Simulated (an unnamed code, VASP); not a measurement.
# GaSb: VASP beside the unnamed code

One calculation is typed for both programs; each brings its own data sets. How far apart do they land? The cell is taken from a series of runs on this material, whose earlier steps may have relaxed, scaled, displaced or heated it; both programs get it as it stands.

Main program and level: unnamed code; plane waves, with VASP 6.6.1 beside it; LDA.

## Step 1: The structure

Symmetry: I-4m2, No. 119, tetragonal system. Conventional cell: a = 4.106 Å, b = 4.106 Å, c = 6.267 Å, α = 90.00°, β = 90.00°, γ = 90.00°. Nearest to Ga lie 4 Sb at 2.58 Å. Nearest to Sb lie 4 Ga at 2.58 Å. Farther neighbours are not listed.

Coordinates:

```cif
data_structure
_symmetry_space_group_name_H-M 'P 1'
_symmetry_Int_Tables_number 1
_cell_length_a 4.2720
_cell_length_b 4.2720
_cell_length_c 4.1060
_cell_angle_alpha 61.277
_cell_angle_beta 61.277
_cell_angle_gamma 57.446
_cell_volume 52.83
loop_
_atom_site_label
_atom_site_type_symbol
_atom_site_fract_x
_atom_site_fract_y
_atom_site_fract_z
_atom_site_occupancy
Ga1 Ga 0.00000 0.00000 0.00000 1
Sb2 Sb 0.75000 0.75000 0.75000 1
```

## Step 2: unnamed code: zone-centre phonons, LDA

The unnamed code runs on its PAW soft_1 files.

Second derivatives magnify differences that forces hide, and they need a tight electronic threshold.

Input file input.yaml:

```yaml
crystal:
  lattice:
    - [0.0, 2.9033914911, 3.1336771923]
    - [2.9033914911, 0.0, 3.1336771923]
    - [2.9033914911, 2.9033914911, 0.0]
  atoms:
    - { symbol: Ga, position: [0.0, 0.0, 0.0] }
    - { symbol: Sb, position: [0.75, 0.75, 0.75] }
kpoints:
  mp_grid: { grid: [12, 12, 12] }
hamiltonian:
  xc: lda
  pseudopotentials: { kind: paw, paw: { folder: soft_1 }, xc_functional: pbe }
scf:
  occupations: { method: methfessel_paxton, width: 0.2 }
output:
  eigenvalues: true
phonons:
  method: dfpt
```

Run with:

```
$ dft run input.yaml --threads 4 --pin off --max-ram 10240MiB --backend cpu --events-out ev --progress --plain --runs-dir out
```

Numbers of over 12 decimals in the logs are rounded to 6 here.

The program printed:

```text
zone centre: on kpoints.mp_grid the ground state, and the responses unless they are solved on pairs of k-points, stand on 280 of the mesh's 1728 k-points, reduced under 4 symmetry operations, with k and −k counted as one. Each operation leaves every solved displacement unchanged or reverses it
Engine: dft, x86_64-unknown-linux-gnu
Pseudopotentials: kind: paw
Pseudopotential: Ga, paw, valence charge 13, recommended cutoff 420 eV (normal), soft_1/Ga.paw
Pseudopotential: Sb, paw, valence charge 15, recommended cutoff 420 eV (normal), soft_1/Sb.paw
Functional definition: SPW92
  exchange = slater_x
  correlation = pw_c
Crystal: 2 atoms, lattice volume = 52.832 Å³
Basis set: ecut = 420 eV, 1023 PW (Γ), exchange–correlation on 60×60×60 points (8 copies of the dense FFT grid, shifted against one another)
Bands: 18, of which v1, the nominal top of the filled ones, is band 14 counted from 1 (13 counted from 0)
Symmetry: 8 space group operations
k-points: 280 of 1728 (irreducible under 4 space group operations, time reversal used)
Non-local potential: Ga, projectors of the file, l = 0: 2, l = 1: 2, l = 2: 3, l = 3: 1
Non-local potential: Sb, projectors of the file, l = 0: 2, l = 1: 2, l = 2: 2, l = 3: 1
PAW form: soft (Blöchl's): semilocal exchange-correlation on the pseudo side does not see the compensation charge
PAW frozen core: Ga, regenerated for the run's functional, and the local potential with it (the file was generated under x = pbe(κ = 0.804, μ = 0.219515), c = pbe(β = 0.066725))
PAW frozen core: Sb, regenerated for the run's functional, and the local potential with it (the file was generated under x = pbe(κ = 0.804, μ = 0.219515), c = pbe(β = 0.066725))
PAW one-centre angular grid: Ga, 590 points (default); XC on 64 Gauss nodes
PAW one-centre angular grid: Sb, 590 points (default); XC on 64 Gauss nodes
Initial density: superposition of atomic densities (chi_scale 0.1, normalization cell, long waves kept (reshape's long-wave potential 0.00 eV rms))
Initial wavefunctions: pseudopotential atomic-orbital guess
Functional: x = slater, c = lda
SCF iter   1: F=—  HF=-10043.199824 eV  |F-HF|=—  |Δ(HF+E_count)|=         —  Δρ=3.28e-2  dr2=4.73e-1  ethr=3.10e-3  ⟨swp⟩=5.6  Hψ=25731  notcnv=0
preconditioner: auto → Kerker (q_TF=auto, 2.454 Å⁻¹)  [metal: Δε(μ)=0.106 eV  Ē_g=15.150 eV  σ=0.200 eV  W_gap=0.42  n_scr=14 (ndim 8)  ℏωp=21.7 eV  f_vac=0.001  D(μ)=0.03/eV (n_scr^D=0)]
SCF iter   2: F=—  HF=-10043.132835 eV  |F-HF|=—  |Δ(HF+E_count)|=   6.70e-2  S|Δr|=    0.00e0  Δρ=2.09e-2  dr2=2.24e-1  ethr=1.69e-3  ⟨swp⟩=1.0  Hψ=7293  notcnv=0
preconditioner: auto → none  [insulator: Δε(μ)=0.136 eV  Ē_g=15.148 eV  σ=0.200 eV  W_gap=0.53  n_scr=14 (ndim 8)  ℏωp=21.7 eV  f_vac=0.003  D(μ)=0.03/eV (n_scr^D=0)  ε∞_Penn≈3.0]
SCF iter   3: F=—  HF=-10043.070622 eV  |F-HF|=—  |Δ(HF+E_count)|=   6.22e-2  S|Δr|=    0.00e0  Δρ=4.47e-3  dr2=8.12e-3  ethr=8.01e-4  ⟨swp⟩=2.0  Hψ=7277  notcnv=0
SCF iter   4: F=—  HF=-10043.066875 eV  |F-HF|=—  |Δ(HF+E_count)|=   3.75e-3  S|Δr|=    0.00e0  Δρ=1.01e-3  dr2=4.21e-4  ethr=2.90e-5  ⟨swp⟩=2.0  Hψ=8960  notcnv=0
SCF iter   5: F=—  HF=-10043.066810 eV  |F-HF|=—  |Δ(HF+E_count)|=   6.45e-5  S|Δr|=    0.00e0  Δρ=7.35e-4  dr2=2.46e-4  ethr=1.50e-6  ⟨swp⟩=2.1  Hψ=7598  notcnv=0
SCF iter   6: F=—  HF=-10043.066746 eV  |F-HF|=—  |Δ(HF+E_count)|=   6.42e-5  S|Δr|=    0.00e0  Δρ=1.42e-4  dr2=8.77e-6  ethr=8.78e-7  ⟨swp⟩=2.0  Hψ=7586  notcnv=0
SCF iter   7: F=—  HF=-10043.066746 eV  |F-HF|=—  |Δ(HF+E_count)|=   1.09e-7  S|Δr|=    0.00e0  Δρ=3.26e-5  dr2=3.62e-7  ethr=3.13e-8  ⟨swp⟩=2.7  Hψ=7636  notcnv=0
SCF iter   8: F=—  HF=-10043.066746 eV  |F-HF|=—  |Δ(HF+E_count)|=   3.49e-7  S|Δr|=    0.00e0  Δρ=1.81e-6  dr2=1.18e-9  ethr=1.29e-9  ⟨swp⟩=2.5  Hψ=7580  notcnv=0
SCF iter   9: F=—  HF=-10043.066746 eV  |F-HF|=—  |Δ(HF+E_count)|=  4.55e-11  S|Δr|=    0.00e0  Δρ=5.22e-7  dr2=1.01e-10  ethr=4.22e-12  ⟨swp⟩=2.4  Hψ=9092  notcnv=0
SCF iter  10: F=-10043.066746 eV  HF=-10043.066746 eV  |F-HF|=0.00e0  |Δ(HF+E_count)|=  1.82e-11  S|Δr|=    0.00e0  Δρ=5.15e-8  dr2=9.29e-13  ethr=1.00e-12  ⟨swp⟩=6.0  Hψ=24219  notcnv=0
SCF 1 converged in 10 iterations: F = -10043.066746 eV  dr2 = 9.29e-13
  greatest PAW one-centre occupation: 0.996 electrons in one spin orbital (limit 2), on the Sb atom at site 1 (counted from 0), in its partial waves of l = 2
DFPT response loops at Γ: preconditioner auto → Kerker (q_TF=auto, 2.454 Å⁻¹) (partly filled bands, converged f_vac=0.050); β = 1.00, the filter's whole step (`scf.mixing.beta` (0.50) is not read by the response loops under this deck's `scf.mixing.preconditioner`; to damp them name `kerker` or `kerker_dos`, under which they read `scf.mixing.beta`, and type it under 1.00, their step now; both keys bind the ground state too); Broyden in place of MSR1
SCF converged after 10 iterations
Stability not checked: this state was not tested for a lower state beside it, because cold or Methfessel-Paxton smearing, or corrected tetrahedra, fill the levels in a way that the test cannot read (fill_not_monotonic; see scf.lower_state_search)
Free energy (F): -10043.066746 eV
Harris-Foulkes:  -10043.066746 eV  (|F-HF|=0.00e0)
Internal energy: -10043.067143 eV  (E = F + TS)
E sigma→0 (E₀):  -10043.066845 eV
Entropy (-TS):   0.000397 eV (0.199 meV/atom)
Fermi energy:    8.844274 eV
Step filling:    the computed levels leave a gap of 0.1875 eV = 0.9 smearing widths at the electron count; against every level under it full and every level over it empty, smearing changes F+E_penalty+E_count by +0.197 meV and its σ→0 estimate by +0.098 meV
--- Per-component energies (eV) ---
  E_band       = -241.793206
  E_kinetic    = 279.122380
  E_local      = -3275.849949  (includes V_loc(G=0)·N_el)
  E_nonlocal   = 303.452144
  E_hartree    = 1685.853245
  E_xc         = -162.159100
  E_vxc        = -148.443841  (∫ρ·V_xc dr)
  E_paw        = -6311.955456  (= ΣΔE_a)
  E_vpaw       = -771.780312  (= ΣTr[D̂ρ^β])
  E_aug_tail   = -0.000108  (compensation charges beyond the density's cutoff)
  E_ewald      = -2563.817592
  E_core_change = 2.287292  (= ΣΔE_core)
  E_smearing   = 0.000397  (= −TS)
  E_closure    = 0.000000  (closes the sum)
  Σ components = -10043.066746   (vs F -10043.066746, Δ=0.00e0)
--- Band table (eV; the first three rows and the last of 280) ---
  k-point 0: bands = [... 10 lower, -3.5147, 8.2372, 8.7657, 8.7657, 8.9532, 11.3047, 11.3047, 11.5331]
  k-point 1: bands = [... 10 lower, -3.4359, 7.2827, 8.2887, 8.6387, 9.7033, 11.4585, 11.4976, 11.8531]
  k-point 2: bands = [... 10 lower, -3.2040, 5.7943, 7.9253, 8.3602, 9.7106, 11.9060, 11.9335, 12.7963]
  k-point 279: bands = [... 10 lower, -0.9755, 1.1272, 6.0838, 6.0838, 9.7715, 9.9826, 17.7054, 17.7054]
--- Phonons (Γ-DFPT): 4 representative perturbations + reference, on 280 of 1728 k-points (Σ response iterations 12) ---
  k mesh reduced under 4 symmetry operations, with k and −k counted as one. Each operation leaves every solved displacement unchanged or reverses it
  ASR residual: 4.683e-5 → 0.000e0 eV/Å²; symmetrization residual: 5.480e-6 eV/Å²
  ASR residual per site (eV/Å²): 4.68e-5 2.26e-5
  Γ frequencies (cm⁻¹): 0.00 0.00 0.00 235.17 235.17 239.36
  non-analytic LO–TO correction: not included (Born effective charges unavailable; polar crystals: no LO–TO splitting at Γ)
```

Run time: 96 s. Hardware: 4 threads of Intel Xeon at 2.50GHz (Skylake/Cascade Lake), shared host; peak memory 1 GiB.

[end of part 1 of 2]

[Lines on the potential files, build, host, timing and source positions are cut from VASP's logs without a mark.]

[Logs are printed without paths, hosts, clocks, repeated set-up lines and the standing remarks that a program may print on its own settings, such as how far it seeks lower states.]

[Hosts, paths, dates, database ids (printed as entryN), source tags and the programs' standing remarks are cut or masked in the printed files.]

[VASP runs that did not converge can be left out without a line of their own.]
